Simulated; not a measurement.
Stability of a relaxed cell of MnAs

Atoms and cell were relaxed at zero pressure (-2.2 % in volume from the start). The relaxed cell:

```yaml
crystal:
  lattice:
    - [5.51013, 0.00000, 0.00000]
    - [0.00000, 3.43609, 0.00000]
    - [0.00000, 0.00000, 6.00733]
  atoms:
    - { symbol: Mn, position: [0.00382, 0.25000, 0.18996] }
    - { symbol: Mn, position: [0.49618, 0.75000, 0.68996] }
    - { symbol: Mn, position: [0.50382, 0.25000, 0.31004] }
    - { symbol: Mn, position: [0.99618, 0.75000, 0.81004] }
    - { symbol: As, position: [0.19549, 0.25000, 0.58221] }
    - { symbol: As, position: [0.30451, 0.75000, 0.08221] }
    - { symbol: As, position: [0.69549, 0.25000, 0.91779] }
    - { symbol: As, position: [0.80451, 0.75000, 0.41779] }
```

Space group Pnma (No. 62); conventional cell a = 5.510 Å, b = 3.436 Å, c = 6.007 Å, α = 90.00°, β = 90.00°, γ = 90.00°.

All energies were calculated with an electronic-structure code (PBE; 420 eV; 4×6×3 Γ-centred mesh; fermi-dirac occupations of width 0.011 eV). Spin: collinear; no U, no spin-orbit coupling. Moments: Mn1 up, Mn2 up, Mn3 up, Mn4 up.

Task: Where does it lie against the elements?

Result: -0.250 eV an atom at 0 K against the elements' lowest computed crystals and the free molecules of gases, with no empirical correction.

Task: Is it stable against splitting into other phases?

Result: Among the phases that we computed and relaxed alike, the lowest mixture with other formulas is 25 % As + 75 % Mn2As (shares of atoms). The cell lies 154 meV an atom below it, so this formula doesn't split. No lower structure of the same formula is in the table beyond the error of 20 meV, so it is stable at this level.

The start was: a database entry at a slightly scaled volume.

Caveats: differences under 20 meV an atom lie within the error of meshes and cutoff; the relaxation keeps the start's symmetry, so a distorted cell may lie lower; the k mesh is coarse if the cell is a metal.

Timing: the run behind this (8 atoms in its input) needed 3.2 min of wall time on 2 threads of Arm Neoverse V1, with a peak memory of 0.64 GiB. Launch command: `dft run input.yaml --threads 2 --pin off --max-ram 4096MiB --backend cpu --events-out ev --progress --plain --runs-dir out`. The host was shared, and the program was a development build.
